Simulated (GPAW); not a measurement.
The system is TiO.

```
Ti O
1.0
     3.03100    0.00000    0.00000
    -1.51550    2.62492    0.00000
     0.00000    0.00000    3.23770
Ti O
1 1
Direct
  0.66667 0.33333 0.00000
  0.00000 0.00000 0.50000
```

```yaml
Program: GPAW 26.7.0
Task: relaxation of cell and atoms
Functional: PBEsol
Dispersion: D3
Potentials_or_basis: PAW data sets generated in the run's folder for this functional
Cutoff: 800 eV
Basis: pw
k_mesh: 9 × 9 × 7
Occupations: fermi-dirac, width 0.05 eV
Spin: no spin polarisation
```

At the start: pressure -43.1 GPa; volume 12.88 Å³/atom.

Task: Where does the relaxation end?

Result: Over 7 steps the energy falls by 665.3 meV/atom and the volume is 9.34 Å³/atom (-27.5 %); space group P-6m2 (No. 187, to 0.05 Å).

Step by step:
| step | energy change (eV) | largest force (eV/Å) | pressure (GPa) | volume (Å³) |
| --- | --- | --- | --- | --- |
| 1 | 0.0000 | 0.0000 | -43.11 | 25.76 |
| 2 | -0.4952 | 0.0000 | -39.21 | 23.92 |
| 3 | -1.3233 | 0.0000 | -5.14 | 19.03 |
| 4 | -1.3283 | 0.0000 | 2.33 | 18.50 |
| 5 | -1.3299 | 0.0000 | 0.30 | 18.64 |
| 6 | -1.3302 | 0.0000 | 0.04 | 18.66 |
| 7 | -1.3306 | 0.0000 | -0.17 | 18.68 |

Final structure:
```
Ti O
1.0
     2.77668    0.00000    0.00000
    -1.38834    2.40468    0.00000
     0.00000    0.00000    2.79821
Ti O
1 1
Direct
  0.66667 0.33333 0.00000
  0.00000 0.00000 0.50000
```

Caveat: the real-space grid changes only in steps as the cell moves; the volume moved by over 15 % at a fixed basis, so the end points are rough; pairwise dispersion overbinds metals, which lowers pressure and volume.

The PBEsol+D3 cell relaxation behind this (2 atoms in its input) took 78 s on one thread of Arm Neoverse V2. The host was shared with other jobs.
